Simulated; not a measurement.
Mo₂SeS₃ (P3m1) from a database structure was relaxed with 3 functionals in a plane-wave code, cell and atoms free, the symmetry of the start kept (meshes: PBE-D3(BJ) 12×12×2, r2SCAN+rVV10 12×12×2, PBE-D4 12×12×2). No spin polarisation and no zero-point or thermal motion.

The PBE-D3(BJ) result:
```
CELL_PARAMETERS angstrom
3.17994 0.00000 0.00000
-1.58997 2.75391 0.00000
0.00000 0.00000 12.24503
ATOMIC_POSITIONS crystal
Mo 0.33333 0.66667 0.74752
Mo 0.00000 0.00000 0.25745
Se 0.33333 0.66667 0.11683
S 0.00000 0.00000 0.87448
S 0.00000 0.00000 0.62037
S 0.33333 0.66667 0.38334
```

The symmetry is P3m1 (No. 156, trigonal); conventional cell a = 3.180 Å, c = 12.245 Å, 17.87 Å³ an atom. Mo has 6 S at 2.41 Å; Mo has 3 S at 2.40 Å and 3 Se at 2.52 Å; Se has 3 Mo at 2.52 Å; S has 3 Mo at 2.41 Å; S has 3 Mo at 2.40 Å.

Task: Order the functionals by the relaxed volume, smallest first.
A. PBE-D3(BJ)
B. PBE-D4
C. r2SCAN+rVV10

Result: A (17.87 Å³/atom), B (18.02 Å³/atom), C (18.67 Å³/atom).

Task: What lattice does r2SCAN+rVV10 give?

Result: a = 3.205 Å, c = 12.596 Å; the volume differs by +4.5 % from PBE-D3(BJ)'s. Mo is surrounded by 6 S at 2.41 Å; Mo is surrounded by 3 S at 2.40 Å and 3 Se at 2.52 Å; Se is surrounded by 3 Mo at 2.52 Å (further sites aren't listed).

Task: How does the cell change with PBE-D4?

Result: a = 3.184 Å, c = 12.317 Å; the volume differs by +0.8 % from PBE-D3(BJ)'s. Mo is surrounded by 6 S at 2.41 Å; Mo is surrounded by 3 S at 2.40 Å and 3 Se at 2.52 Å; Se is surrounded by 3 Mo at 2.52 Å (further sites aren't listed).

Wall-clock times with 6 atoms in the input: PBE band structure, 9.2 s; PBE-D4 relaxation, 24 s; PBE-D3(BJ) relaxation, 34 s; r2SCAN+rVV10 relaxation, 1.7 min. They ran on 4 threads of Arm Neoverse V1. Launch command: `dft run input.yaml --threads 4 --pin off --max-ram 5529MiB --backend cpu --events-out ev --progress --plain --runs-dir out`. The times give a sense of scale, and aren't a controlled comparison. The hosts were shared, and the program was a development build.
